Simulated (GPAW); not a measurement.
# TaSe2 (P-3m1) in GPAW: notebook

The runs below take TaSe2 through relaxation of cell and atoms, with PBE+D4, PBEsol+D3(BJ), PBEsol+D4, RPBE+D3(BJ).

All numbers are computed with GPAW 26.7.0; they aren't measurements. Logs are shortened: lines on timing, memory, paths and dates and some standing lists are left out, and cuts for length are marked. The log counts tension as positive stress, the text compression.

## 1. The structure

Symmetry: P-3m1, No. 164, trigonal system. The conventional cell has a = 3.510 Å, b = 3.510 Å, c = 6.600 Å, α = 90.00°, β = 90.00°, γ = 120.00°. Ta (site symmetry -3m) has 6 Se at 2.60 Å as nearest neighbours. Se (site symmetry 3m) has 3 Ta at 2.60 Å as nearest neighbours.

The cell is a database's computed one.

## 2. Relaxation of cell and atoms, PBE+D4

run.py

```python
from ase.calculators.mixing import SumCalculator
from ase.filters import FrechetCellFilter
from ase.io import read, write
from ase.optimize import BFGS
from dftd4.ase import DFTD4
from gpaw import GPAW, PW

atoms = read('TaSe2.xyz')

calc = GPAW(mode=PW(600),
            xc='PBE',
            kpts={'size': (9, 9, 4), 'gamma': True},
            occupations={'name': 'fermi-dirac', 'width': 0.05},
            nbands=25,
            convergence={'density': 1e-05, 'forces': 0.0001},
            maxiter=150,
            txt='gpaw.txt')
atoms.calc = SumCalculator([calc, DFTD4(method='pbe')])
opt = BFGS(FrechetCellFilter(atoms), trajectory='relax.traj', logfile='-')
done = opt.run(fmax=0.02, steps=40)
calc.write('gs.gpw')
write('result.traj', atoms)
print('Converged:', done)
print('Cell:', atoms.cell.cellpar().round(4))
print('Volume:', round(atoms.get_volume(), 4))
print(atoms.get_scaled_positions().round(5))
```

TaSe2.xyz

```xyz
3
Lattice="3.5098476785 0.0000000000 0.0000000000 -1.7549238393 3.0396172530 0.0000000000 0.0000000000 0.0000000000 6.5995988500" Properties=species:S:1:pos:R:3 pbc="T T T"
Ta     0.0000000000      0.0000000000      0.0000000000
Se    -0.0000000002      2.0264115021      1.6275090555
Se     1.7549238394      1.0132057509      4.9720897945
```

Potentials or basis: GPAW PAW data sets (gpaw-data 1.2.1), pw.

Started as:

```
$ OMP_NUM_THREADS=1 python run.py
```

gpaw.txt:

```text
__  _  _
 | _ |_)|_||  |
 |__||  | ||/\| - 26.7.0

Input parameters:
  mode=PW(ecut=600.0),
  convergence={'density': 1e-05, 'forces': 0.0001},
  kpts=MonkhorstPack(size=(9, 9, 4), gamma=True),
  maxiter=150,
  nbands=25,
  occupations=Occupations(name='fermi-dirac', width=0.05),
  xc=XC(name='PBE')

Diagonalizing LCAO Hamiltonian
Converting LCAO to pw mode

            Se

         Se

       Ta

Atoms  # Å, Bohr magnetons
|   | symbol |         x |        y |        z |    initial magnetic moments |
|---|--------|-----------|----------|----------|-----------------------------|
| 0 |     Ta |  0.000000 | 0.000000 | 0.000000 | ( 0.0000,  0.0000,  0.0000) |
| 1 |     Se | -0.000000 | 2.026412 | 1.627509 | ( 0.0000,  0.0000,  0.0000) |
| 2 |     Se |  1.754924 | 1.013206 | 4.972090 | ( 0.0000,  0.0000,  0.0000) |

Unit cell  # Å
| periodic |         x |        y |        z |  lengths |     angles |
|----------|-----------|----------|----------|----------|------------|
|      yes |  3.509848 | 0.000000 | 0.000000 | 3.509848 |  90.000000 |
|      yes | -1.754924 | 3.039617 | 0.000000 | 3.509848 |  90.000000 |
|      yes |  0.000000 | 0.000000 | 6.599599 | 6.599599 | 120.000000 |

Number of symmetries: 12
Symmetry operations  # r_c * U_cc + t_c -> r_c
|    | kind |            matrix            |
|----|------|------------------------------|
|  0 |  σ   |  1, 1, 0,  0,-1, 0,  0, 0, 1 |
|  1 |  S6  |  1, 1, 0, -1, 0, 0,  0, 0,-1 |
|  2 |  E   |  1, 0, 0,  0, 1, 0,  0, 0, 1 |
|  3 |  C2  |  1, 0, 0, -1,-1, 0,  0, 0,-1 |
|  4 |  C2  |  0, 1, 0,  1, 0, 0,  0, 0,-1 |
|  5 |  C3  |  0, 1, 0, -1,-1, 0,  0, 0, 1 |
|  6 |  S6  |  0,-1, 0,  1, 1, 0,  0, 0,-1 |
|  7 |  σ   |  0,-1, 0, -1, 0, 0,  0, 0, 1 |
|  8 |  σ   | -1, 0, 0,  1, 1, 0,  0, 0, 1 |
|  9 |  i   | -1, 0, 0,  0,-1, 0,  0, 0,-1 |
| 10 |  C3  | -1,-1, 0,  1, 0, 0,  0, 0, 1 |
| 11 |  C2  | -1,-1, 0,  0, 1, 0,  0, 0,-1 |

BZ-sampling:
  Number of BZ points: 324
  Number of IBZ points: 43

  Monkhorst-Pack size: [9, 9, 4]
  Monkhorst-Pack shift: [0.0, 0.0, 0.125]

K-points  # in reciprocal-cell coordinates
|     |                                coordinates |     weight |
|-----|--------------------------------------------|------------|
|   0 | (  0.00000000,   0.00000000,   0.00000000) | 0.00308642 |
|   1 | (  0.00000000,   0.00000000,   0.25000000) | 0.00617284 |
|   2 | (  0.00000000,   0.00000000,   0.50000000) | 0.00308642 |
|   3 | (  0.11111111,   0.00000000,  -0.25000000) | 0.01851852 |
|   4 | (  0.11111111,   0.00000000,   0.00000000) | 0.01851852 |
|   5 | (  0.11111111,   0.00000000,   0.25000000) | 0.01851852 |
|   6 | (  0.11111111,   0.00000000,   0.50000000) | 0.01851852 |
|   7 | (  0.22222222,  -0.11111111,   0.00000000) | 0.01851852 |
|   8 | (  0.22222222,  -0.11111111,   0.25000000) | 0.03703704 |
|   9 | (  0.22222222,  -0.11111111,   0.50000000) | 0.01851852 |
| ... |                                            |            |
[... 179 lines left out ...]
Forces  # eV/Ang
|        x |        y |        z |
|----------|----------|----------|
| -0.00000 | -0.00000 |  0.00000 |  # Ta   0
|  0.00000 |  0.00000 |  0.32917 |  # Se   1
| -0.00000 | -0.00000 | -0.32917 |  # Se   2

Diagonalizing LCAO Hamiltonian
Converting LCAO to pw mode

            Se

         Se

       Ta

Atoms  # Å, Bohr magnetons
|   | symbol |         x |        y |        z |    initial magnetic moments |
|---|--------|-----------|----------|----------|-----------------------------|
| 0 |     Ta | -0.000000 | 0.000000 | 0.000000 | ( 0.0000,  0.0000,  0.0000) |
| 1 |     Se |  0.000000 | 2.024242 | 1.632908 | ( 0.0000,  0.0000,  0.0000) |
| 2 |     Se |  1.753045 | 1.012121 | 4.969057 | ( 0.0000,  0.0000,  0.0000) |
[... 1653 lines left out ...]
         Se

       Ta

Atoms  # Å, Bohr magnetons
|   | symbol |        x |         y |        z |    initial magnetic moments |
|---|--------|----------|-----------|----------|-----------------------------|
| 0 |     Ta | 0.000000 | -0.000000 | 0.000000 | ( 0.0000,  0.0000,  0.0000) |
| 1 |     Se | 0.000000 |  1.983195 | 1.662848 | ( 0.0000,  0.0000,  0.0000) |
| 2 |     Se | 1.717497 |  0.991598 | 4.703698 | ( 0.0000,  0.0000,  0.0000) |

Unit cell  # Å
| periodic |         x |         y |         z |  lengths |     angles |
|----------|-----------|-----------|-----------|----------|------------|
|      yes |  3.434994 | -0.000000 | -0.000000 | 3.434994 |  89.999999 |
|      yes | -1.717497 |  2.974792 |  0.000000 | 3.434994 |  90.000001 |
|      yes | -0.000000 |  0.000000 |  6.366545 | 6.366545 | 120.000000 |
[... 221 lines left out ...]
         Se

       Ta

Atoms  # Å, Bohr magnetons
|   | symbol |         x |         y |        z |    initial magnetic moments |
|---|--------|-----------|-----------|----------|-----------------------------|
| 0 |     Ta | -0.000000 | -0.000000 | 0.000000 | ( 0.0000,  0.0000,  0.0000) |
| 1 |     Se |  0.000000 |  1.988986 | 1.658682 | ( 0.0000,  0.0000,  0.0000) |
| 2 |     Se |  1.722512 |  0.994493 | 4.601176 | ( 0.0000,  0.0000,  0.0000) |

Unit cell  # Å
| periodic |         x |        y |         z |  lengths |     angles |
|----------|-----------|----------|-----------|----------|------------|
|      yes |  3.445024 | 0.000000 | -0.000000 | 3.445024 |  89.999996 |
|      yes | -1.722512 | 2.983479 |  0.000000 | 3.445024 |  90.000004 |
|      yes | -0.000000 | 0.000000 |  6.259858 | 6.259858 | 119.999998 |
[... 221 lines left out ...]
         Se

       Ta

Atoms  # Å, Bohr magnetons
|   | symbol |        x |         y |        z |    initial magnetic moments |
|---|--------|----------|-----------|----------|-----------------------------|
| 0 |     Ta | 0.000000 | -0.000000 | 0.000000 | ( 0.0000,  0.0000,  0.0000) |
| 1 |     Se | 0.000000 |  1.991966 | 1.663931 | ( 0.0000,  0.0000,  0.0000) |
| 2 |     Se | 1.725092 |  0.995983 | 4.564049 | ( 0.0000,  0.0000,  0.0000) |

Unit cell  # Å
| periodic |         x |        y |         z |  lengths |     angles |
|----------|-----------|----------|-----------|----------|------------|
|      yes |  3.450185 | 0.000000 | -0.000000 | 3.450185 |  89.999991 |
|      yes | -1.725093 | 2.987948 |  0.000000 | 3.450185 |  90.000009 |
|      yes | -0.000000 | 0.000000 |  6.227980 | 6.227980 | 119.999997 |
[... 221 lines left out ...]
         Se

       Ta

Atoms  # Å, Bohr magnetons
|   | symbol |         x |         y |        z |    initial magnetic moments |
|---|--------|-----------|-----------|----------|-----------------------------|
| 0 |     Ta |  0.000000 | -0.000000 | 0.000000 | ( 0.0000,  0.0000,  0.0000) |
| 1 |     Se | -0.000001 |  1.991214 | 1.671178 | ( 0.0000,  0.0000,  0.0000) |
| 2 |     Se |  1.724442 |  0.995607 | 4.568769 | ( 0.0000,  0.0000,  0.0000) |

Unit cell  # Å
| periodic |         x |         y |         z |  lengths |     angles |
|----------|-----------|-----------|-----------|----------|------------|
|      yes |  3.448884 | -0.000001 | -0.000000 | 3.448884 |  89.999993 |
|      yes | -1.724443 |  2.986821 |  0.000000 | 3.448884 |  90.000007 |
|      yes | -0.000000 |  0.000000 |  6.239947 | 6.239947 | 120.000020 |
[... 209 lines left out ...]
Forces  # eV/Ang
|        x |        y |        z |
|----------|----------|----------|
|  0.00000 |  0.00000 |  0.00000 |  # Ta   0
| -0.00002 |  0.00001 | -0.00379 |  # Se   1
|  0.00002 | -0.00001 |  0.00379 |  # Se   2

# Writing to gs.gpw (mode='')
```

stdout:

```text
Step          Energy          fmax
BFGS:    0      -20.262057        0.336982
BFGS:    1      -20.266691        0.286408
BFGS:    2      -20.291425        0.376165
BFGS:    3      -20.296148        0.382483
BFGS:    4      -20.302976        0.257524
BFGS:    5      -20.304340        0.166372
BFGS:    6      -20.305894        0.133793
BFGS:    7      -20.308682        0.207319
BFGS:    8      -20.314342        0.264891
BFGS:    9      -20.319634        0.214021
BFGS:   10      -20.322472        0.109264
BFGS:   11      -20.323247        0.009016
Converged: True
Cell: [  3.4489   3.4489   6.2399  90.      90.     120.    ]
Volume: 64.2789
[[0.      0.      0.     ]
 [0.33333 0.66667 0.26782]
 [0.66667 0.33333 0.73218]]
```

Wall time 14 min (1 thread of Arm Neoverse V1, shared host); peak memory 0.53 GiB.

Results:

```
Free energy                            : -20.3295 eV
Relaxed volume                         : 21.43 Å³/atom
Relaxed cell                           : a = 3.449 Å, b = 3.449 Å, c = 6.240 Å, α = 90.00°, β = 90.00°, γ = 120.00°
Space group after relaxing (to 0.05 Å) : P-3m1 (No. 164)
Energy gained by relaxing              : 20.4 meV/atom
Ionic steps                            : 12
Pressure after relaxing                : 0.0 GPa
Largest force after relaxing           : 0.007 eV/Å
Band gap on the k mesh                 : none (metal or under the smearing width)
Dispersion energy per atom             : -0.376 eV
```

Forces on the atoms (eV/Å):
```
Ta   0.000  0.000  0.000
Se   0.000  0.000  0.007
Se   0.000  0.000 -0.007
```

Step by step:
| step | energy change (eV) | largest force (eV/Å) | pressure (GPa) | volume (Å³) |
| --- | --- | --- | --- | --- |
| 1 | 0.0000 | 0.3370 | -0.85 | 70.41 |
| 2 | -0.0046 | 0.2863 | -1.01 | 70.28 |
| 3 | -0.0294 | 0.0941 | -1.92 | 68.74 |
| 4 | -0.0341 | 0.1091 | -1.64 | 68.09 |
| 5 | -0.0409 | 0.0207 | -0.40 | 66.68 |
| 6 | -0.0423 | 0.0567 | 0.06 | 66.46 |
| 7 | -0.0438 | 0.1354 | 0.46 | 66.25 |
| 8 | -0.0466 | 0.2113 | 0.86 | 65.87 |
| 9 | -0.0523 | 0.2746 | 1.27 | 65.06 |
| 10 | -0.0576 | 0.2256 | 1.11 | 64.34 |
| 11 | -0.0604 | 0.0990 | 0.47 | 64.20 |
| 12 | -0.0612 | 0.0069 | 0.01 | 64.28 |

Final structure:
```xyz
3
Lattice="3.4489 0.0000 0.0000 -1.7244 2.9868 0.0000 0.0000 0.0000 6.2399" Properties=species:S:1:pos:R:3 pbc="T T T"
Ta    0.0000    0.0000    0.0000
Se    0.0000    1.9912    1.6712
Se    1.7244    0.9956    4.5688
```

Levels at points of the mesh, in eV from the Fermi level:
| k point | band 9 | band 10 | band 11 | band 12 | band 13 | band 14 | band 15 | band 16 | band 17 | band 18 |
| --- | --- | --- | --- | --- | --- | --- | --- | --- | --- | --- |
| (0.00, 0.00, 0.00) | -3.02 | -0.90 | -0.32 | 0.07 | 0.07 | 0.26 | 0.26 | 3.68 | 3.68 | 4.63 |
| (0.00, 0.00, 0.50) | -2.97 | -2.97 | -0.16 | -0.16 | 0.23 | 0.23 | 0.75 | 4.16 | 4.16 | 5.65 |

Caveat: the real-space grid changes only in steps as the cell moves. Spin-orbit coupling is left out, which matters for the levels of Ta.

## 3. Relaxation of cell and atoms, PBEsol+D3(BJ)

run.py, as its differences from that of step 2:

```diff
@@ -4,4 +4,6 @@
 from ase.optimize import BFGS
-from dftd4.ase import DFTD4
-from gpaw import GPAW, PW
+from dftd3.ase import DFTD3
+from gpaw import GPAW, PW, setup_paths
+
+setup_paths.insert(0, '.')
 
@@ -10,3 +12,3 @@
 calc = GPAW(mode=PW(600),
-            xc='PBE',
+            xc='PBEsol',
             kpts={'size': (9, 9, 4), 'gamma': True},
@@ -17,3 +19,3 @@
             txt='gpaw.txt')
-atoms.calc = SumCalculator([calc, DFTD4(method='pbe')])
+atoms.calc = SumCalculator([calc, DFTD3(method='pbesol', damping='d3bj')])
 opt = BFGS(FrechetCellFilter(atoms), trajectory='relax.traj', logfile='-')
```

TaSe2.xyz is that of step 2.

Potentials or basis: PAW data sets generated in the run's folder for this functional, pw.

Started as:

```
$ gpaw-setup -f PBEsol Se Ta
$ OMP_NUM_THREADS=1 python run.py
```

Wall time 7.1 min (1 thread of Arm Neoverse V1, shared host); peak memory 0.35 GiB.

It converged, with:

```
Free energy                            : -22.0984 eV
Relaxed volume                         : 19.66 Å³/atom
Relaxed cell                           : a = 3.375 Å, b = 3.375 Å, c = 5.978 Å, α = 90.00°, β = 90.00°, γ = 120.00°
Space group after relaxing (to 0.05 Å) : P-3m1 (No. 164)
Energy gained by relaxing              : 83.6 meV/atom
Ionic steps                            : 12
Pressure after relaxing                : 0.0 GPa
Largest force after relaxing           : 0.013 eV/Å
Band gap on the k mesh                 : none (metal or under the smearing width)
Dispersion energy per atom             : -0.473 eV
```

Forces in eV/Å, atoms in the order of the input:
```
Ta   0.000  0.000  0.000
Se   0.000  0.000  0.013
Se   0.000  0.000 -0.013
```

Stress tensor (GPa, compression positive):
```
-0.05  0.00  0.00
 0.00 -0.05  0.00
 0.00  0.00  0.05
```

The path:
```csv
step,energy change (eV),largest force (eV/Å),pressure (GPa),volume (Å³)
1,0.0000,0.0642,-5.23,70.41
2,-0.0243,0.2009,-4.28,69.64
3,-0.0982,0.8390,0.82,65.54
4,-0.1206,0.8143,1.39,64.51
5,-0.1696,0.2462,1.33,61.51
6,-0.1776,0.1334,0.01,62.19
7,-0.1853,0.0007,-1.15,62.49
8,-0.1988,0.1435,-2.30,62.41
9,-0.2237,0.3147,-3.27,61.37
10,-0.2413,0.3278,-2.48,59.78
11,-0.2489,0.1376,-1.04,59.21
12,-0.2507,0.0131,-0.02,58.99
```

Final structure:
```yaml
crystal:
  lattice:
    - [3.37541, 0.00000, 0.00000]
    - [-1.68771, 2.92319, 0.00000]
    - [0.00000, 0.00000, 5.97831]
  atoms:
    - { symbol: Ta, position: [0.00000, 0.00000, 0.00000] }
    - { symbol: Se, position: [0.33333, 0.66667, 0.28019] }
    - { symbol: Se, position: [0.66667, 0.33333, 0.71981] }
```

Levels at points of the mesh, in eV from the Fermi level:
```csv
k point,band 10,band 11,band 12,band 13,band 14,band 15,band 16,band 17
"(0.00, 0.00, 0.00)",-0.57,-0.52,0.27,0.27,0.28,0.28,3.63,3.63
"(0.00, 0.00, 0.50)",-2.95,-0.13,-0.13,0.24,0.24,0.85,4.41,4.41
```

Caveat: the real-space grid changes only in steps as the cell moves; the volume moved by over 15 % at a fixed basis, so the end points are rough. Spin-orbit coupling is left out, which matters for the levels of Ta.

(Part 1 of 2 ends here.)
